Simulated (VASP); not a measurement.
# FePt3 (Isoferroplatinum) (Pm-3m) in VASP: notebook, part 2 of 2

VASP 6.6.1. Earlier steps stand in the parts before.

## Step 4: Band structure, SCAN, collinear spin, ferromagnetic start

Input file INCAR:

```
SYSTEM = FePt3
PREC = Accurate
ENCUT = 520
EDIFF = 1E-6
ISMEAR = -1
SIGMA = 0.05
LREAL = .FALSE.
LASPH = .TRUE.
NELM = 120
ALGO = Normal
ISIF = 2
LWAVE = .FALSE.
LCHARG = .FALSE.
ISPIN = 2
MAGMOM = 0 0 0 3
LORBIT = 11
LMAXMIX = 4
METAGGA = SCAN
LMIXTAU = .TRUE.
NBANDS = 31
```

Input file KPOINTS:

```
regular mesh
0
G
  7 7 7
  0 0 0
```

Input file POSCAR:

```
FePt3
1.0
    3.8640000000      0.0000000000      0.0000000000
    0.0000000000      3.8640000000      0.0000000000
    0.0000000000      0.0000000000      3.8640000000
Pt Fe
3 1
Direct
    0.5000000000      0.5000000000      0.0000000000
    0.5000000000      0.0000000000      0.5000000000
    0.0000000000      0.5000000000      0.5000000000
    0.0000000000      0.0000000000      0.0000000000
```

Input file KPOINTS_OPT:

```
path GXMGRX,MR
20
line-mode
reciprocal
 0.0000000000  0.0000000000  0.0000000000  G
 0.0000000000  0.5000000000  0.0000000000  X

 0.0000000000  0.5000000000  0.0000000000  X
 0.5000000000  0.5000000000  0.0000000000  M

 0.5000000000  0.5000000000  0.0000000000  M
 0.0000000000  0.0000000000  0.0000000000  G

 0.0000000000  0.0000000000  0.0000000000  G
 0.5000000000  0.5000000000  0.5000000000  R

 0.5000000000  0.5000000000  0.5000000000  R
 0.0000000000  0.5000000000  0.0000000000  X

 0.5000000000  0.5000000000  0.0000000000  M
 0.5000000000  0.5000000000  0.5000000000  R
```

Potentials or basis: VASP PAW PBE potentials, release 64 (Pt, Fe).

Launch:

```sh
cat potpaw_PBE.64/Pt/POTCAR potpaw_PBE.64/Fe/POTCAR > POTCAR
mpirun -np 1 vasp_std > vasp.out
```

OUTCAR:

```text
SYSTEM = FePt3
   PREC = Accurate
   ENCUT = 520
   EDIFF = 1E-6
   ISMEAR = -1
   LREAL = .FALSE.
   LASPH = .TRUE.
   NELM = 120
   ISIF = 2
   ISPIN = 2
   LORBIT = 11
   METAGGA = SCAN

 ion  position               nearest neighbor table
   1  0.500  0.500  0.000-   2 2.73   3 2.73   4 2.73   2 2.73   3 2.73   2 2.73   4 2.73   2 2.73
                             3 2.73   4 2.73   3 2.73   4 2.73
   2  0.500  0.000  0.500-   1 2.73   3 2.73   4 2.73   1 2.73   4 2.73   1 2.73   3 2.73   1 2.73
                             3 2.73   4 2.73   4 2.73   3 2.73
   3  0.000  0.500  0.500-   1 2.73   2 2.73   4 2.73   1 2.73   4 2.73   2 2.73   4 2.73   4 2.73
                             1 2.73   2 2.73   1 2.73   2 2.73
   4  0.000  0.000  0.000-   1 2.73   2 2.73   3 2.73   2 2.73   3 2.73   1 2.73   3 2.73   3 2.73
                             1 2.73   2 2.73   2 2.73   1 2.73

  LATTYP: Found a simple cubic cell.
 ALAT       =     3.8640000000

  Lattice vectors:

 A1 = (   3.8640000000,   0.0000000000,   0.0000000000)
 A2 = (   0.0000000000,   3.8640000000,   0.0000000000)
 A3 = (   0.0000000000,   0.0000000000,   3.8640000000)

[... 1564 lines left out ...]
  --------------------------------------------------------------------------------------
  -------------------------------------------------------------------------------------
  Total       -1.3862037     -1.3862037     -1.3862037      0.0000000      0.0000000     -0.0000000
  in kB      -38.4969455    -38.4969455    -38.4969455      0.0000000      0.0000000     -0.0000000
  external PRESSURE =     -38.4969455 kB  Pullay stress =       0.0000000 kB

 VOLUME and BASIS-vectors are now :
 -----------------------------------------------------------------------------
  energy-cutoff  :      520.00
  volume of cell :       57.69
      direct lattice vectors                 reciprocal lattice vectors
     3.864000000  0.000000000  0.000000000     0.258799172  0.000000000  0.000000000
     0.000000000  3.864000000  0.000000000     0.000000000  0.258799172  0.000000000
     0.000000000  0.000000000  3.864000000     0.000000000  0.000000000  0.258799172

 POSITION                                       TOTAL-FORCE (eV/Angst)
 -----------------------------------------------------------------------------------
      1.93200      1.93200      0.00000         0.000000      0.000000      0.000000
      1.93200      0.00000      1.93200         0.000000      0.000000      0.000000
      0.00000      1.93200      1.93200         0.000000      0.000000      0.000000
      0.00000      0.00000      0.00000         0.000000      0.000000      0.000000
 -----------------------------------------------------------------------------------
    total drift:                                0.000000      0.000000     -0.000000

  FREE ENERGIE OF THE ION-ELECTRON SYSTEM (eV)
  ---------------------------------------------------
  free  energy   TOTEN  =      -230.3199594360 eV

  energy  without entropy=     -230.2894069335  energy(sigma->0) =     -230.30468318

 total charge

# of ion       s       p       d       tot
------------------------------------------
    1        0.623   0.613   8.040   9.275
    2        0.623   0.613   8.040   9.275
    3        0.623   0.613   8.040   9.275
    4        0.392   0.455   5.946   6.793
--------------------------------------------------
tot          2.260   2.293  30.067  34.619

 magnetization (x)

# of ion       s       p       d       tot
------------------------------------------
    1        0.015  -0.039   0.425   0.402
    2        0.015  -0.039   0.425   0.402
    3        0.015  -0.039   0.425   0.402
    4        0.023   0.014   3.506   3.544
--------------------------------------------------
tot          0.069  -0.102   4.781   4.748
```

OSZICAR:

```text
N       E                     dE             d eps       ncg     rms          rms(c)
DAV:   1     0.697439244010E+02    0.69744E+02   -0.18448E+04  2520   0.134E+03
DAV:   2    -0.229283941688E+03   -0.29903E+03   -0.27433E+03  2571   0.317E+02
DAV:   3    -0.243865240003E+03   -0.14581E+02   -0.14090E+02  2844   0.775E+01
DAV:   4    -0.244085855696E+03   -0.22062E+00   -0.22027E+00  2844   0.895E+00
DAV:   5    -0.244091340144E+03   -0.54844E-02   -0.54840E-02  2908   0.153E+00    0.288E+01
DAV:   6    -0.253686438070E+03   -0.95951E+01   -0.13009E+02  3060   0.135E+02    0.682E+01
DAV:   7    -0.230578981840E+03    0.23107E+02   -0.19835E+01  3002   0.960E+01    0.149E+01
DAV:   8    -0.231142912130E+03   -0.56393E+00   -0.14668E+01  3782   0.439E+01    0.144E+01
DAV:   9    -0.231125592045E+03    0.17320E-01   -0.64682E-01  3145   0.837E+00    0.103E+01
DAV:  10    -0.230470761302E+03    0.65483E+00   -0.10153E+00  3501   0.156E+01    0.505E+00
[... 56 further cycles ...]
DAV:   9     0.462500858083E+04   -0.46637E-06     2051
       N       E                     dE             ncg
DAV:   1     0.106982358175E+05   -0.17532E+05     2520
DAV:   2     0.494094543693E+04   -0.57573E+04     2641
DAV:   3     0.465879939753E+04   -0.28215E+03     2872
DAV:   4     0.465441330709E+04   -0.43861E+01     2838
DAV:   5     0.465429501630E+04   -0.11829E+00     3008
DAV:   6     0.465428989578E+04   -0.51205E-02     3051
DAV:   7     0.465428967591E+04   -0.21987E-03     2958
DAV:   8     0.465428966505E+04   -0.10854E-04     2590
DAV:   9     0.465428966453E+04   -0.52376E-06     2006
```

Wall time 7.9 min (1 thread of Intel Xeon 6975P-C (Granite Rapids), shared host); peak memory 0.27 GiB.

Results:

| Property | Result |
| --- | --- |
| Free energy | -230.3200 eV |
| Pressure | -3.8 GPa |
| Band gap along the path | none (metal or under the smearing width) |
| Net moment | 4.71 μB per cell |
| Site moments | Pt +0.40; Fe +3.54 μB |
| Valence electrons inside the program's atomic spheres | Pt 9.28; Fe 6.79 |

Levels at the corners of the path, in eV from the Fermi level:
Spin up:
| point | band 17 | band 18 | band 19 | band 20 | band 21 | band 22 | band 23 | band 24 | band 25 | band 26 |
| --- | --- | --- | --- | --- | --- | --- | --- | --- | --- | --- |
| Γ | -1.21 | -0.18 | 0.46 | 0.46 | 0.46 | 1.28 | 1.28 | 1.28 | 8.31 | 8.32 |
| X | -2.53 | -2.53 | -2.41 | -1.86 | -1.20 | 0.46 | 7.05 | 7.27 | 7.27 | 7.57 |
| X | -2.53 | -2.53 | -2.41 | -1.86 | -1.20 | 0.46 | 7.05 | 7.27 | 7.27 | 7.57 |
| M | -3.09 | -3.07 | -2.10 | -1.99 | -0.90 | 0.62 | 1.82 | 1.82 | 10.26 | 10.93 |
| M | -3.09 | -3.07 | -2.10 | -1.99 | -0.90 | 0.62 | 1.82 | 1.82 | 10.26 | 10.93 |
| Γ | -1.21 | -0.18 | 0.46 | 0.46 | 0.46 | 1.28 | 1.28 | 1.28 | 8.31 | 8.32 |
| Γ | -1.21 | -0.18 | 0.46 | 0.46 | 0.46 | 1.28 | 1.28 | 1.28 | 8.31 | 8.32 |
| R | -1.51 | -1.07 | -1.07 | -1.07 | -0.73 | -0.09 | -0.09 | -0.09 | 5.11 | 5.11 |
| R | -1.51 | -1.07 | -1.07 | -1.07 | -0.73 | -0.09 | -0.09 | -0.09 | 5.11 | 5.11 |
| X | -2.53 | -2.53 | -2.41 | -1.86 | -1.20 | 0.46 | 7.05 | 7.27 | 7.27 | 7.57 |
| M | -3.09 | -3.07 | -2.10 | -1.99 | -0.90 | 0.62 | 1.82 | 1.82 | 10.26 | 10.93 |
| R | -1.51 | -1.07 | -1.07 | -1.07 | -0.73 | -0.09 | -0.09 | -0.09 | 5.11 | 5.11 |
Spin down:
```tsv
point	band 13	band 14	band 15	band 16	band 17	band 18	band 19	band 20
Γ	0.29	0.92	0.92	0.93	1.19	1.19	1.19	1.24
X	-2.19	-2.18	-2.14	-0.86	-0.35	-0.35	0.36	0.82
X	-2.19	-2.18	-2.14	-0.86	-0.35	-0.35	0.36	0.82
M	-2.81	-2.74	-1.91	-1.72	-1.63	-0.06	-0.06	0.37
M	-2.81	-2.74	-1.91	-1.72	-1.63	-0.06	-0.06	0.37
Γ	0.29	0.92	0.92	0.93	1.19	1.19	1.19	1.24
Γ	0.29	0.92	0.92	0.93	1.19	1.19	1.19	1.24
R	-1.20	-1.20	-1.20	-0.77	0.37	0.37	0.37	0.89
R	-1.20	-1.20	-1.20	-0.77	0.37	0.37	0.37	0.89
X	-2.19	-2.18	-2.14	-0.86	-0.35	-0.35	0.36	0.82
M	-2.81	-2.74	-1.91	-1.72	-1.63	-0.06	-0.06	0.37
R	-1.20	-1.20	-1.20	-0.77	0.37	0.37	0.37	0.89
```

Caveat: the PAW data sets were made with another functional, which shifts forces and pressure a little; spin-orbit coupling is left out, which moves the levels of the heavy elements.

## Step 5: Summary

| level | spin | k mesh | pressure (GPa) | moment (μB) |
| --- | --- | --- | --- | --- |
| r2SCAN | collinear, ferromagnetic start | 7 × 7 × 7 | 5.8 | 4.84 |
| r2SCAN | collinear, ferromagnetic start, SOC | 5 × 5 × 5 | 5.1 | 4.63 |
| SCAN | collinear, ferromagnetic start | 7 × 7 × 7 | -3.8 | 4.71 |

Alike in all rows: task band structure; potentials or basis VASP PAW PBE potentials, release 64 (Pt, Fe); cell as given; cutoff (eV) 520; smearing fermi-dirac 0.05 eV.

The pressure there spans -3.8 GPa (SCAN) to 5.8 GPa (r2SCAN); a positive pressure means that this level wants a larger cell, a negative one a smaller.

Caveats: the PAW data sets were made with another functional, which shifts forces and pressure a little; spin-orbit coupling is left out, which moves the levels of the heavy elements (some runs).

Total energies depend on the potentials used, so only differences within one code and one set of settings carry meaning.
